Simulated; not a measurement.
# CuO (P-1): further runs

Aim: see how the results for CuO move with the level of theory and the settings. Levels: LDA, r2SCAN. Tasks: band structure, single point, equation of state.

All numbers are computed with an electronic-structure code; they aren't measurements. Logs are shortened: lines on timing, memory, paths and dates and some standing lists are left out, and cuts for length are marked.

## Step 1: The crystal as given

The typed cell holds 4 atoms: a = 2.880 Å, b = 2.880 Å, c = 5.176 Å, α = 89.81°, β = 89.81°, γ = 89.22°.

The cell comes from a database or a generator and needn't be the stable form of this composition.

## Step 2: Band structure, LDA

Contents of input.yaml:

```yaml
crystal:
  lattice:
    - [2.8795009639, 0.0, 0.0]
    - [0.039072758, 2.8792794796, 0.0]
    - [0.0174953863, 0.0172449008, 5.1763391994]
  atoms:
    - { symbol: Cu, position: [0.0, 0.5, 0.0] }
    - { symbol: Cu, position: [0.5, 0.0, 0.5] }
    - { symbol: O, position: [0.99842397, 0.00167178, 0.7498871] }
    - { symbol: O, position: [0.00157603, 0.99832822, 0.2501129] }
hamiltonian:
  xc: lda
  pseudopotentials: { kind: paw }
kpoints:
  mp_grid: { grid: [9, 9, 5] }
  band_path:
    path:
      - [[0.0, 0.0, 0.0], [0.5, 0.5, 0.0], [0.5009280546, 0.5009280546, 0.4940215567], [0.5, 0.5, 0.5], [0.5075950467, 0.4924049533, 0.5]]
      - [[0.4924049533, -0.4924049533, 0.5], [0.0, 0.0, 0.5], [0.4990719454, 0.4990719454, 0.5059784433]]
      - [[0.5, 0.5, 0.0], [0.5066808622, 0.4933191378, 0.0]]
      - [[0.4933191378, -0.4933191378, 0.0], [0.0, 0.0, 0.0], [0.5, 0.0, 0.0]]
      - [[0.5, 0.0, 0.5], [0.0, 0.0, 0.0]]
    npoints: 14
scf:
  occupations: { method: fermi_dirac, width: 0.05 }
  n_extra_bands: 10
output:
  forces: true
  stress: true
  eigenvalues: true
  fatbands: true
```

Potentials or basis: built-in PAW.

The run is started by

```sh
dft run input.yaml --threads 2 --pin off --max-ram 5632MiB --backend cpu --events-out ev --progress --plain --runs-dir out
```

What it wrote:

```text
Warning: RAYON_NUM_THREADS=2 ignored (pool sized by the plan → 2); use --threads N
scf.n_extra_bands = 10 over 25 filled bands (N_el = 50.0): the run solves 35 bands
Engine: dft, x86_64-unknown-linux-gnu
Pseudopotentials: kind: paw
Pseudopotential: Cu, paw, valence charge 19, recommended cutoff 420 eV (normal), Cu.paw
Pseudopotential: O, paw, valence charge 6, recommended cutoff 420 eV (normal), O.paw
Functional definition: SPW92
  exchange = slater_x
  correlation = pw_c
Crystal: 4 atoms, lattice volume = 42.916 Å³
Basis set: ecut = 420 eV, 827 PW (Γ)
Bands: 35, of which v1, the nominal top of the filled ones, is band 25 counted from 1 (24 counted from 0)
Symmetry: 2 space group operations
Space group: P-1 (ITA 2), of the structure as read, at distance tolerance 3.5e-5 Å
k-points: 203 of 405
Non-local potential: Cu, projectors of the file, l = 0: 3, l = 1: 2, l = 2: 3, l = 3: 1
Non-local potential: O, projectors of the file, l = 0: 2, l = 1: 2, l = 2: 1
PAW form: soft (Blöchl's): semilocal exchange-correlation on the pseudo side does not see the compensation charge
PAW frozen core: Cu, regenerated for the run's functional, and the local potential with it (the file was generated under x = pbe(κ = 0.804, μ = 0.2195149727645171), c = pbe(β = 0.06672455060314922))
PAW frozen core: O, regenerated for the run's functional, and the local potential with it (the file was generated under x = pbe(κ = 0.804, μ = 0.2195149727645171), c = pbe(β = 0.06672455060314922))
PAW one-centre angular grid: Cu, 590 points (default); XC on 64 Gauss nodes
PAW one-centre angular grid: O, 110 points (default); XC on 64 Gauss nodes
Initial density: superposition of atomic densities (neutral atoms: chi_scale 0, normalization atom), corrected by the library's trained network
Initial wavefunctions: pseudopotential atomic-orbital guess
Functional: x = slater, c = lda
SCF iter   1: F=—  HF=-14219.334747 eV  |F-HF|=—  |Δ(HF+E_count)|=         —  Δρ=2.30e-2  dr2=1.55e-1  ethr=1.77e-3  ⟨swp⟩=5.3  Hψ=27174  notcnv=0  defer=44
preconditioner: auto → LDOS  [metal: Δε(μ)=0.058 eV  Ē_g=15.334 eV  σ=0.050 eV  W_gap=0.28  n_scr=16 (ndim 8)  ℏωp=33.1 eV  f_vac=0.037  D(μ)=2.20/eV (n_scr^D=16)  β→1.0]
SCF iter   2: F=—  HF=-14219.391223 eV  |F-HF|=—  |Δ(HF+E_count)|=   5.65e-2  Δρ=3.64e-2  dr2=2.96e-1  ethr=3.10e-4  ⟨swp⟩=2.4  Hψ=15348  notcnv=0  defer=599  recentre
SCF iter   3: F=—  HF=-14219.288098 eV  |F-HF|=—  |Δ(HF+E_count)|=   1.03e-1  Δρ=5.03e-3  dr2=9.61e-3  ethr=3.10e-4  ⟨swp⟩=2.3  Hψ=12688  notcnv=0  defer=599
SCF iter   4: F=—  HF=-14219.285795 eV  |F-HF|=—  |Δ(HF+E_count)|=   2.30e-3  Δρ=2.34e-3  dr2=1.56e-3  ethr=1.92e-5  ⟨swp⟩=2.8  Hψ=12237  notcnv=0  defer=598
SCF iter   5: F=—  HF=-14219.285522 eV  |F-HF|=—  |Δ(HF+E_count)|=   2.73e-4  Δρ=6.35e-4  dr2=1.05e-4  ethr=3.13e-6  ⟨swp⟩=1.7  Hψ=7795  notcnv=0  defer=598
SCF iter   6: F=—  HF=-14219.285504 eV  |F-HF|=—  |Δ(HF+E_count)|=   1.80e-5  Δρ=1.48e-4  dr2=5.64e-6  ethr=2.10e-7  ⟨swp⟩=2.0  Hψ=8144  notcnv=0  defer=598
SCF iter   7: F=—  HF=-14219.285504 eV  |F-HF|=—  |Δ(HF+E_count)|=   3.97e-7  Δρ=3.37e-5  dr2=2.77e-7  ethr=1.13e-8  ⟨swp⟩=2.1  Hψ=8512  notcnv=0  defer=598
SCF iter   8: F=-14219.285504 eV  HF=-14219.285504 eV  |F-HF|=5.22e-9  |Δ(HF+E_count)|=   1.56e-8  Δρ=5.21e-6  dr2=6.37e-9  ethr=2.00e-10  ⟨swp⟩=8.1  Hψ=31165  notcnv=0
SCF 1 converged in 8 iterations: F = -14219.285504 eV  dr2 = 6.37e-9
NSCF: frozen V_eff on 145 k-points
SCF converged after 8 iterations
Free energy (F): -14219.285504 eV
Harris-Foulkes:  -14219.285504 eV  (|F-HF|=5.22e-9)
Internal energy: -14219.266263 eV  (E = F + TS)
E sigma→0 (E₀):  -14219.275883 eV
Entropy (-TS):   -0.019241 eV (-4.810 meV/atom)
Fermi energy:    10.958268 eV
--- Per-component energies (eV) ---
  E_band       = -917.791744
  E_kinetic    = 940.665090
  E_local      = -10029.192510  (includes V_loc(G=0)·N_el)
  E_nonlocal   = 886.789717
  E_hartree    = 4331.834482
  E_xc         = -320.195024
  E_vxc        = -413.634778  (∫ρ·V_xc dr)
  E_paw        = -3474.568491  (= ΣΔE_a)
  E_vpaw       = -966.098089  (= ΣTr[D̂ρ^β])
  E_aug_tail   = 0.005505  (compensation charges beyond the density's cutoff)
  E_ewald      = -6555.698196
  E_core_change = 1.093163  (= ΣΔE_core)
  E_smearing   = -0.019241  (= −TS)
  E_closure    = -0.000000  (closes the sum)
  Σ components = -14219.285504   (vs F -14219.285504, Δ=0.00e0)
--- Forces (eV/Å), atoms counted from 1 ---
  atom   1  Cu     0.00000000     0.00000000     0.00000000
  atom   2  Cu     0.00000000     0.00000000     0.00000000
  atom   3  O      0.00750126    -0.00891682     0.00906822
  atom   4  O     -0.00750126     0.00891682    -0.00906822
  max |Σ_I F_I| component: 0.00e0 eV/Å
--- Stress (GPa, compression-positive) ---
       -6.506029      -0.154529      -0.038394
       -0.154529      -6.538889      -0.028185
       -0.038395      -0.028185     -12.488221
  P = ⅓ Tr σ = -8.5110 GPa (-85.110 kbar)
--- Band table (eV; the first three rows and the last of 203) ---
  k-point 0: bands = ["-100.9826", "-100.9788", "-58.9201", "-58.9157", "-58.8798", "-58.8721", "-58.5845", "-58.5819", "-8.7939", "-7.4143", "2.4930", "5.3600", "5.3883", "7.0667", "7.4969", "7.5008", "7.5044", "7.8255", "8.1951", "8.5008", "8.5114", "8.5592", "8.6437", "8.9393", "11.6373", "11.6704", "12.4457", "17.0714", "18.2098", "24.4363", "25.5323", "25.5578", "25.7930", "26.5499", "27.0390"]
  k-point 1: bands = ["-100.9826", "-100.9788", "-58.9201", "-58.9157", "-58.8793", "-58.8726", "-58.5845", "-58.5819", "-8.6843", "-7.5757", "2.8896", "5.3799", "5.4040", "6.8275", "7.2425", "7.2839", "7.2867", "7.5020", "8.4178", "8.5673", "8.6355", "8.8307", "8.8472", "8.8536", "11.4658", "11.4956", "12.9539", "16.1685", "19.4284", "24.5473", "25.0722", "25.7563", "25.7620", "26.2747", "26.9878"]
  k-point 2: bands = ["-100.9826", "-100.9788", "-58.9201", "-58.9157", "-58.8783", "-58.8736", "-58.5845", "-58.5819", "-8.3800", "-7.9609", "3.9544", "5.4032", "5.4174", "5.4292", "7.0458", "7.0467", "7.3393", "7.4611", "8.5268", "8.5883", "8.6140", "8.6659", "9.3358", "9.3451", "11.1240", "11.1399", "13.9744", "15.0567", "21.3573", "23.4060", "24.8978", "25.5126", "26.1994", "26.2363", "26.8197"]
  k-point 202: bands = ["-100.9817", "-100.9780", "-58.9352", "-58.9166", "-58.8762", "-58.8726", "-58.5941", "-58.5850", "-7.9875", "-7.2722", "3.7906", "3.9276", "5.0885", "5.3877", "6.4995", "6.7756", "7.7886", "8.2497", "8.3019", "8.4954", "8.6779", "8.9031", "9.1016", "9.4023", "10.8529", "11.4369", "14.8177", "16.4984", "18.6504", "21.5227", "22.4335", "24.9002", "25.0672", "27.7714", "28.2472"]
```

Wall time 15 s (2 threads of AMD EPYC 7R43 (Zen 3), shared host); peak memory 0.53 GiB.

Results:

```yaml
Free_energy: -14219.2855 eV
Pressure: -8.5 GPa
Largest_force: 0.015 eV/Å
Band_gap_on_the_k_mesh: none (metal or under the smearing width)
```

Forces on the atoms (eV/Å):
```
Cu   0.000  0.000  0.000
Cu   0.000  0.000  0.000
O    0.008 -0.009  0.009
O   -0.008  0.009 -0.009
```

Stress tensor (GPa, compression positive):
```
 -6.51  -0.15  -0.04
 -0.15  -6.54  -0.03
 -0.04  -0.03 -12.49
```

Levels at the corners of the path, in eV from the Fermi level:
```csv
point,band 21,band 22,band 23,band 24,band 25,band 26,band 27,band 28,band 29,band 30
Γ,-2.45,-2.40,-2.31,-2.02,0.68,0.71,1.49,6.11,7.25,13.48
Y,-2.34,-2.34,-1.62,-1.15,-1.14,1.20,2.03,7.00,9.72,9.98
F,-1.99,-1.99,-1.38,-1.37,-0.48,-0.43,3.85,3.93,10.62,10.63
L,-1.99,-1.99,-1.38,-1.37,-0.46,-0.46,3.89,3.89,10.62,10.63
I,-1.99,-1.99,-1.38,-1.38,-0.46,-0.46,3.89,3.89,10.62,10.63
I1,-1.99,-1.99,-1.38,-1.38,-0.46,-0.46,3.89,3.89,10.62,10.63
Z,-2.36,-2.35,-1.52,-1.52,0.10,0.10,3.56,3.56,11.43,11.44
F1,-1.99,-1.99,-1.38,-1.37,-0.48,-0.43,3.85,3.93,10.62,10.63
Y,-2.34,-2.34,-1.62,-1.15,-1.14,1.20,2.03,7.00,9.72,9.98
X1,-2.34,-2.34,-1.62,-1.15,-1.15,1.20,2.03,6.99,9.72,9.99
X,-2.34,-2.34,-1.62,-1.15,-1.15,1.20,2.03,6.99,9.72,9.99
Γ,-2.45,-2.40,-2.31,-2.02,0.68,0.71,1.49,6.11,7.25,13.48
N,-2.25,-1.93,-1.57,-1.49,0.23,0.46,3.36,5.97,6.53,11.04
M,-2.42,-2.39,-2.03,-1.83,-0.10,0.71,4.13,5.89,8.27,8.93
Γ,-2.45,-2.40,-2.31,-2.02,0.68,0.71,1.49,6.11,7.25,13.48
```

Caveat: the pressure holds a Pulay correction of +0.9 GPa for the finite cutoff; the run has no spin polarisation; semilocal functionals often make such compounds metallic where correlation or magnetic order opens a gap, which also shifts bond lengths; the PAW data sets come from PBE, with cores solved anew for the run's functional, which leaves a small shift of forces and pressure.

## Step 3: Single point, LDA, 10.09 Å³/atom (volume scaled by 0.94)

Contents of input.yaml:

```yaml
crystal:
  lattice:
    - [2.8207191443, 0.0, 0.0]
    - [0.038275131, 2.8205021813, 0.0]
    - [0.0171382374, 0.0168928653, 5.0706699737]
  atoms:
    - { symbol: Cu, position: [0.0, 0.5, 0.0] }
    - { symbol: Cu, position: [0.5, 0.0, 0.5] }
    - { symbol: O, position: [0.99842397, 0.00167178, 0.7498871] }
    - { symbol: O, position: [0.00157603, 0.99832822, 0.2501129] }
hamiltonian:
  xc: lda
  pseudopotentials: { kind: paw }
kpoints:
  mp_grid: { grid: [9, 9, 5] }
scf:
  occupations: { method: fermi_dirac, width: 0.05 }
output:
  forces: true
  stress: true
  eigenvalues: true
```

Potentials or basis: built-in PAW.

The run is started by

```sh
dft run input.yaml --threads 2 --pin off --max-ram 5632MiB --backend cpu --events-out ev --progress --plain --runs-dir out
```

Run time: 7.3 s. Hardware: 2 threads of AMD EPYC 7R43 (Zen 3), shared host; peak memory 0.49 GiB.

It converged, with:

```
Free energy            : -14219.3381 eV
Pressure               : 2.6 GPa
Largest force          : 0.013 eV/Å
Band gap on the k mesh : none (metal or under the smearing width)
```

Caveat: the pressure holds a Pulay correction of +0.9 GPa for the finite cutoff; the run has no spin polarisation; semilocal functionals often make such compounds metallic where correlation or magnetic order opens a gap, which also shifts bond lengths; the PAW data sets come from PBE, with cores solved anew for the run's functional, which leaves a small shift of forces and pressure.

## Step 4: Single point, LDA, 10.30 Å³/atom (volume scaled by 0.96)

Edit input.yaml of step 3 so:

```diff
@@ -2,5 +2,5 @@
   lattice:
-    - [2.8207191443, 0.0, 0.0]
-    - [0.038275131, 2.8205021813, 0.0]
-    - [0.0171382374, 0.0168928653, 5.0706699737]
+    - [2.8405840181, 0.0, 0.0]
+    - [0.038544683, 2.8403655272, 0.0]
+    - [0.0172589332, 0.017011833, 5.1063800938]
   atoms:
@@ -21 +21,5 @@
   eigenvalues: true
+  write_density: true
+  write_potential: true
+  elf: true
+  volumetric_format: npy
```

The run is started by

```sh
dft run input.yaml --threads 2 --pin off --max-ram 5632MiB --backend cpu --events-out ev --progress --plain --runs-dir out
```

Wall time 8.9 s (2 threads of AMD EPYC 7R43 (Zen 3), shared host); peak memory 0.49 GiB.

It converged, with:

| Item | Value |
| --- | --- |
| Free energy | -14219.3408 eV |
| Pressure | -1.5 GPa |
| Largest force | 0.013 eV/Å |
| Band gap on the k mesh | none (metal or under the smearing width) |

Caveat: the pressure holds a Pulay correction of +0.9 GPa for the finite cutoff; the run has no spin polarisation; semilocal functionals often make such compounds metallic where correlation or magnetic order opens a gap, which also shifts bond lengths; the PAW data sets come from PBE, with cores solved anew for the run's functional, which leaves a small shift of forces and pressure.

[end of part 1 of 2]
